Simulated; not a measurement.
Run this with the program through its Python package and show what comes out.

Contents of `rb3lup2o8.yaml`:
```yaml
crystal:
  lattice:
    - [5.614206, 0.0, 0.0]
    - [-2.807103, 4.862045, 0.0]
    - [0.0, 0.0, 8.056882]
  atoms:
    - { symbol: Rb, position: [0.0, 0.0, 0.5] }
    - { symbol: Rb, position: [0.333333, 0.666667, 0.255459] }
    - { symbol: Rb, position: [0.666667, 0.333333, 0.744541] }
    - { symbol: Lu, position: [0.0, 0.0, 0.0] }
    - { symbol: P, position: [0.333333, 0.666667, 0.77989] }
    - { symbol: P, position: [0.666667, 0.333333, 0.22011] }
    - { symbol: O, position: [0.632703, 0.816351, 0.845414] }
    - { symbol: O, position: [0.183649, 0.367297, 0.845414] }
    - { symbol: O, position: [0.183649, 0.816351, 0.845414] }
    - { symbol: O, position: [0.367297, 0.183649, 0.154586] }
    - { symbol: O, position: [0.816351, 0.632703, 0.154586] }
    - { symbol: O, position: [0.816351, 0.183649, 0.154586] }
    - { symbol: O, position: [0.333333, 0.666667, 0.592052] }
    - { symbol: O, position: [0.666667, 0.333333, 0.407948] }
kpoints:
  mp_grid: { kspacing: 0.4 }
hamiltonian:
  xc: pbesol
scf:
  occupations: { method: fixed }
basis:
  ecutwfc: 470
output:
  stress: true
  eigenvalues: true
relax:
  f_tol: 0.02
  cell: {}
```

`rb3lup2o8_convert.py`:
```python
# -*- coding: utf-8 -*-
"""Turn an input file for Rb3LuP2O8 into a chain of calls."""

import dft

calculation = dft.Calculation.from_yaml("rb3lup2o8.yaml")
print(calculation.to_python())
```

`python rb3lup2o8_convert.py` gives:
```text
(
    az.Lattice.of(((5.614206, 0.0, 0.0), (-2.807103, 4.862045, 0.0), (0.0, 0.0, 8.056882)))
    .atom("Rb", (0.0, 0.0, 0.5))
    .atom("Rb", (0.333333, 0.666667, 0.255459))
    .atom("Rb", (0.666667, 0.333333, 0.744541))
    .atom("Lu", (0.0, 0.0, 0.0))
    .atom("P", (0.333333, 0.666667, 0.77989))
    .atom("P", (0.666667, 0.333333, 0.22011))
    .atom("O", (0.632703, 0.816351, 0.845414))
    .atom("O", (0.183649, 0.367297, 0.845414))
    .atom("O", (0.183649, 0.816351, 0.845414))
    .atom("O", (0.367297, 0.183649, 0.154586))
    .atom("O", (0.816351, 0.632703, 0.154586))
    .atom("O", (0.816351, 0.183649, 0.154586))
    .atom("O", (0.333333, 0.666667, 0.592052))
    .atom("O", (0.666667, 0.333333, 0.407948))
    .calculation()
    .basis(cutoff=470.0)
    .kpoints(spacing=0.4)
    .functional("pbesol")
    .occupations(method="fixed")
    .relax(force_tolerance=0.02, cell=True)
    .stress()
    .band_table(publish=True)
)
```

The input is only written out: it wasn't run, and its settings aren't tested. The structure comes from a database and needn't be a stable phase.

(A comment or docstring line of the script was reworded after the run, the code is as it ran.)

Timing: the run behind this (14 atoms in its input) took 0.6 s of wall time on one thread of Arm Neoverse N1. The host was shared with other jobs. The program was a development build.
